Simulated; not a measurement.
MnHg, space group Pm-3m: an equation of state with a fit, run with an electronic-structure code through its Python package.

`mnhg_eos.py`:
```python
# -*- coding: utf-8 -*-
"""Bulk modulus of MnHg from an E(V) curve."""

import dft as az
import numpy as np

VECTORS = np.array([
    [3.315, 0.0, 0.0],
    [0.0, 3.315, 0.0],
    [0.0, 0.0, 3.315],
])
SITES = [
    ("Mn", [0.5, 0.5, 0.5], 4),
    ("Hg", [0.0, 0.0, 0.0], 0.0),
]


def make_crystal(cell):
    crystal = az.Crystal(lattice=az.Lattice.of(cell))
    for symbol, position, moment in SITES:
        crystal = crystal.atom(symbol, position, moment=moment or None)
    return crystal

# uniform scaling of the cell
volumes, energies, pressures = [], [], []
for scale in np.linspace(0.95, 1.07, 5):
    cell = VECTORS * scale ** (1 / 3)
    job = make_crystal(cell).calculation()
    job = job.accuracy("low")
    job = job.occupations("Fermi-Dirac")
    job = job.spin("collinear")
    job = job.mixing("msr1", beta=0.1)
    job = job.functional("r2SCAN")
    job = job.pseudopotentials("paw")
    job = job.basis(380).kpoints(9, 9, 9)
    job = job.stress()
    r = job.run().report
    volumes.append(abs(np.linalg.det(cell)) / len(SITES))
    energies.append(r["free_energy_ev"] / len(SITES))
    pressures.append(np.trace(r["stress_gpa"]) / 3)
    print(f"V = {volumes[-1]:8.4f} A^3/atom  F = {energies[-1]:.5f} eV/atom  P = {pressures[-1]:8.3f} GPa")

# third-order Birch-Murnaghan: a cubic in V^(-2/3)
x = np.array(volumes) ** (-2 / 3)
poly = np.polynomial.Polynomial.fit(x, energies, 3).convert()
roots = poly.deriv().roots()
x0 = min((r.real for r in roots if abs(r.imag) < 1e-9 and poly.deriv(2)(r.real) > 0), key=lambda r: abs(r - x.mean()))
v0 = x0 ** -1.5
b0 = 4 / 9 * poly.deriv(2)(x0) * v0 ** (-7 / 3) * 160.21766
b1 = 4 + 2 / 3 * x0 * poly.deriv(3)(x0) / poly.deriv(2)(x0)
print(f"V0 = {v0:.4f} A^3/atom, B0 = {b0:.1f} GPa, dB/dP = {b1:.2f}")
```

Its results, one of them left out:

| V (Å³/atom) | F less the lowest row shown (meV/atom) |
| --- | --- |
| 17.304 | 22.33 |
| 17.850 | 5.95 |
| 18.397 | 0.00 |
| 18.943 | 2.83 |
| 19.490 | ? |

What is the missing energy at 19.490 Å³ an atom?

A third-order Birch-Murnaghan fit, E = E0 + (9 V0 B0 / 16) [(t - 1)³ B' + (t - 1)² (6 - 4t)] with t = (V0/V)^(2/3), through the 4 rows shown gives V0 = 18.480 Å³, B0 = 84.6 GPa, B' = 4.83 and E0 = -0.10 meV. At V = 19.490 Å³, t = 0.96514, and the fit extrapolates to 13.04 meV. The run gave 12.85 meV, a miss of 0.19 meV.

What to keep in mind:
- The settings weren't tested for convergence.
- The cutoff lies under the one recommended for these potentials.
- The magnetic order follows from the starting moments and needn't be the lowest.
- The mesh is modest for a metal, so energies can be off by several to tens of meV an atom and pressures by half a GPa or more; differences at equal mesh fare better.
- Pressure is positive in compression.
- Spin-orbit coupling, which matters for elements this heavy, is left out.
- r2SCAN tends to overestimate the moments of itinerant magnets.
- The starting cell is as deposited in a crystallographic database; the results hold for this polymorph, which needn't be the stable one.
- Hardware and time: 43 s on 1 thread of Arm Neoverse V1, with other jobs on the host, peak memory 0.45 GiB.
